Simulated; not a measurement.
## NaLuO2 (R-3m) under strain

NaLuO2 (R-3m) from a database structure, relaxed with r2SCAN. Space group R-3m (No. 166), trigonal; conventional cell a = 3.317 Å, c = 16.439 Å, 13.05 Å³ an atom. Na has 6 O at 2.48 Å; Lu has 6 O at 2.24 Å; O has 3 Lu at 2.24 Å and 3 Na at 2.48 Å.

The axes x, y and z are those of this cell:
```yaml
crystal:
  lattice:
    - [1.65855, 0.95757, 5.47979]
    - [-1.65855, 0.95757, 5.47979]
    - [0.00000, -1.91513, 5.47979]
  atoms:
    - { symbol: Na, position: [0.00000, 0.00000, 0.00000] }
    - { symbol: Lu, position: [0.50000, 0.50000, 0.50000] }
    - { symbol: O, position: [0.23705, 0.23705, 0.23705] }
    - { symbol: O, position: [0.76295, 0.76295, 0.76295] }
```

Unstrained: The PBE gap is direct at Γ: 3.770 eV. r2SCAN gives a direct gap of 4.417 eV at Γ. With HSE06 the gap is 5.590 eV and direct, at Γ. Meshes: PBE 10×10×10, r2SCAN 10×10×10, HSE06 6×6×6. Strains are changes of length per length. After each strain the atoms were relaxed again with r2SCAN in this cell and within any symmetry left, so distortions that break it or need a larger cell weren't tested; points keep the names that they have in the unstrained zone. The values are computed, spin-unpolarised, and not measurements.

Changes of the least gap in eV (an overlap counts as a negative gap):
```tsv
strain	volume change (%)	space group	PBE	r2SCAN	HSE06	energy rise, r2SCAN (meV/atom)
isotropic +3.62 % on every length	+11.3	R-3m	-0.628	-0.647	-0.771	44.4
biaxial +2.66 % in x and y, z held	+5.4	R-3m	-0.308	-0.317	-0.390	17.6
epitaxial +0.86 % in the xy plane, free normal strain -0.43 %	+1.3	R-3m	-0.073	-0.075	-0.095	1.8
uniaxial +5.11 % along y	+5.1	C2/m	-0.399	-0.407	-0.479	25.6
```

Isotropic +3.62 % on every length. HSE06: the gap goes from 5.590 to 4.819 eV (-0.771 eV); with r2SCAN the top three valence levels at Γ, grouped 2+1 from the top over 120 meV, become 2+1 over 145 meV. Stress change with r2SCAN, compression positive: xx -10.36, yy -10.36, zz -5.83 GPa. For HSE06, dE_g/d ln V = -7.2 eV over this step.

Biaxial +2.66 % in x and y, z held. HSE06: the gap goes from 5.590 to 5.200 eV (-0.390 eV); with r2SCAN the top three valence levels at Γ, grouped 2+1 from the top over 120 meV, become 2+1 over 76 meV. Stress change with r2SCAN, compression positive: xx -7.65, yy -7.65, zz -1.62 GPa.

Epitaxial +0.86 % in the xy plane, free normal strain -0.43 %. HSE06: the gap goes from 5.590 to 5.495 eV (-0.095 eV); with r2SCAN the top three valence levels at Γ, grouped 2+1 from the top over 120 meV, become 2+1 over 95 meV. Stress change with r2SCAN, compression positive: xx -2.53, yy -2.53, zz -0.01 GPa.

Uniaxial +5.11 % along y, other directions held. HSE06: the gap goes from 5.590 to 5.111 eV (-0.479 eV); with r2SCAN the top three valence levels at Γ, grouped 2+1 from the top over 120 meV, become 1+1+1 over 167 meV. Stress change with r2SCAN, compression positive: xx -2.58, yy -11.85, zz -1.49, yz -0.68 GPa.

Spin-orbit coupling is left out.

The splittings at Γ are without spin-orbit coupling, which regroups them where it is of like size.

Wall time of the runs with 4 atoms in the input: PBE single point (5 runs), 3.2 to 7.6 s each; r2SCAN single point (5 runs), 7.6 to 18 s each; HSE06 single point (5 runs), 91 s to 2.1 min each. They ran on 4 threads of Arm Neoverse V1. Launch command: `dft run input.yaml --threads 4 --pin off --max-ram 4608MiB --backend cpu --events-out ev --progress --plain --runs-dir out`. The times give a sense of scale, and aren't a controlled comparison. The hosts were shared, and the program was a development build.
